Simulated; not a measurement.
A plane-wave DFT run (scalar-relativistic PAW potentials unless the input names others): input and command.

```yaml
crystal:
  lattice:
    - [0.0, 4.8329745, 4.8329745]
    - [4.8329745, 0.0, 4.8329745]
    - [4.8329745, 4.8329745, 0.0]
  atoms:
    - { symbol: Hf, position: [-0.0015176402, -0.0015176402, -0.0015176402] }
    - { symbol: O, position: [0.2584655465, 0.2584655465, 0.2584655465] }
    - { symbol: O, position: [0.7584655465, 0.7584655465, 0.7584655465] }
basis:
  ecutwfc: 420
kpoints:
  mp_grid: { grid: [8, 8, 8] }
hamiltonian:
  xc: pbe
scf:
  occupations: { method: gaussian, width: 0.05 }
  max_iter: 75
output:
  forces: true
  eigenvalues: true
  stress: true
```

```bash
dft run input.yaml --threads 2 --pin off --max-ram 5120MiB --backend cpu --events-out ev --progress --plain --runs-dir out
```

Abridged log:
```
Pseudopotentials: kind: paw
Pseudopotential: Hf, paw, valence charge 26, recommended cutoff 420 eV (normal)
Pseudopotential: O, paw, valence charge 6, recommended cutoff 420 eV (normal)
Functional definition: PBE
Crystal: 3 atoms, lattice volume = 225.774 Å³
Basis set: ecut = 420 eV, 4477 PW (Γ), exchange–correlation on 96×96×96 points (8 copies of the dense FFT grid, shifted against one another)
Bands: 23, of which v1, the nominal top of the filled ones, is band 19 counted from 1 (18 counted from 0)
Symmetry: 6 space group operations
Space group: R3m (ITA 160), of the structure as read, at distance tolerance 6.1e-5 Å
k-points: 65 of 512 (time reversal used)
Initial density: superposition of atomic densities (neutral atoms: chi_scale 0, normalization atom), corrected by the library's trained network
Initial wavefunctions: pseudopotential atomic-orbital guess
Functional: x = pbe(κ = 0.804, μ = 0.21951497), c = pbe(β = 0.06672455)
SCF iter   1: F=—  HF=-16839.452281 eV  |F-HF|=—  |Δ(HF+E_count)|=         —  Δρ=1.95e-2  dr2=1.81e0  ethr=1.77e-3  ⟨swp⟩=5.0  Hψ=5723  notcnv=0
SCF iter   2: F=—  HF=-16839.694427 eV  |F-HF|=—  |Δ(HF+E_count)|=   2.42e-1  Δρ=3.44e-2  dr2=6.09e0  ethr=1.77e-3  ⟨swp⟩=2.0  Hψ=2213  notcnv=0  recentre
SCF iter   3: F=—  HF=-16839.456568 eV  |F-HF|=—  |Δ(HF+E_count)|=   2.38e-1  Δρ=1.53e-2  dr2=1.15e0  ethr=1.77e-3  ⟨swp⟩=3.7  Hψ=2949  notcnv=0
SCF iter   4: F=—  HF=-16839.456434 eV  |F-HF|=—  |Δ(HF+E_count)|=   1.34e-4  Δρ=5.04e-3  dr2=1.57e-1  ethr=1.77e-3  ⟨swp⟩=1.3  Hψ=1931  notcnv=0
SCF iter   5: F=—  HF=-16839.454261 eV  |F-HF|=—  |Δ(HF+E_count)|=   2.17e-3  Δρ=4.09e-3  dr2=8.81e-2  ethr=4.14e-4  ⟨swp⟩=2.0  Hψ=1694  notcnv=0
SCF iter   6: F=—  HF=-16839.453656 eV  |F-HF|=—  |Δ(HF+E_count)|=   6.04e-4  Δρ=2.77e-3  dr2=4.08e-2  ethr=2.32e-4  ⟨swp⟩=1.0  Hψ=1495  notcnv=0
SCF iter   7: F=—  HF=-16839.453121 eV  |F-HF|=—  |Δ(HF+E_count)|=   5.35e-4  Δρ=5.49e-4  dr2=1.49e-3  ethr=1.07e-4  ⟨swp⟩=1.0  Hψ=1495  notcnv=0
SCF iter   8: F=—  HF=-16839.453127 eV  |F-HF|=—  |Δ(HF+E_count)|=   5.57e-6  Δρ=9.47e-5  dr2=2.18e-5  ethr=3.91e-6  ⟨swp⟩=1.9  Hψ=1701  notcnv=0
SCF iter   9: F=—  HF=-16839.453046 eV  |F-HF|=—  |Δ(HF+E_count)|=   8.08e-5  Δρ=1.16e-4  dr2=6.23e-5  ethr=5.74e-8  ⟨swp⟩=2.1  Hψ=2665  notcnv=0
SCF iter  10: F=—  HF=-16839.453044 eV  |F-HF|=—  |Δ(HF+E_count)|=   1.39e-6  Δρ=4.39e-5  dr2=7.89e-6  ethr=5.74e-8  ⟨swp⟩=2.4  Hψ=2270  notcnv=0
SCF iter  11: F=—  HF=-16839.453044 eV  |F-HF|=—  |Δ(HF+E_count)|=   1.70e-7  Δρ=5.69e-6  dr2=1.96e-7  ethr=2.08e-8  ⟨swp⟩=1.8  Hψ=1589  notcnv=0
SCF iter  12: F=-16839.453044 eV  HF=-16839.453044 eV  |F-HF|=4.88e-8  |Δ(HF+E_count)|=   1.47e-8  Δρ=3.17e-6  dr2=5.36e-8  ethr=2.63e-10  ⟨swp⟩=5.4  Hψ=5149  notcnv=0
SCF 1 converged in 12 iterations: F = -16839.453044 eV  dr2 = 5.36e-8
SCF converged after 12 iterations
Free energy (F): -16839.453044 eV
Harris-Foulkes:  -16839.453044 eV  (|F-HF|=4.88e-8)
Internal energy: -16839.446151 eV  (E = F + TS)
E sigma→0 (E₀):  -16839.449597 eV
Entropy (-TS):   -0.006893 eV (-2.298 meV/atom)
Fermi energy:    -2.528058 eV
--- Forces (eV/Å), atoms counted from 1 ---
  atom   1  Hf    -0.17611800    -0.17611800    -0.17611800
  atom   2  O      0.07120077     0.07120077     0.07120077
  atom   3  O      0.10489654     0.10489654     0.10489654
--- Stress (GPa, compression-positive) ---
       -4.166515      -0.022852      -0.022852
       -0.022852      -4.166515      -0.022852
       -0.022852      -0.022852      -4.166515
  P = ⅓ Tr σ = -4.1665 GPa (-41.665 kbar)
```

The run was meant for a cell not far from equilibrium. Find the fault.

The fault is a lattice typed in bohr (lattice vectors times 1.890). Setting it back cures it. The run converged all the same, with an energy at zero smearing 7.3 eV/atom above the reference's, pressure -4.17 GPa, largest force 0.305 eV/Å, no gap on the mesh, so convergence alone doesn't show that an input is right. A reference run of the cell with lattice vectors 0.0000 2.5575 2.5575; 2.5575 0.0000 2.5575; 2.5575 2.5575 0.0000 Å and the atoms in their places converged with pressure -1.69 GPa, largest force 0.407 eV/Å, gap on the mesh 3.75 eV.

It took 8.9 s on 2 threads of Intel(R) Xeon(R) 6975P-C (Granite Rapids) (shared host), peak memory 0.62 GiB.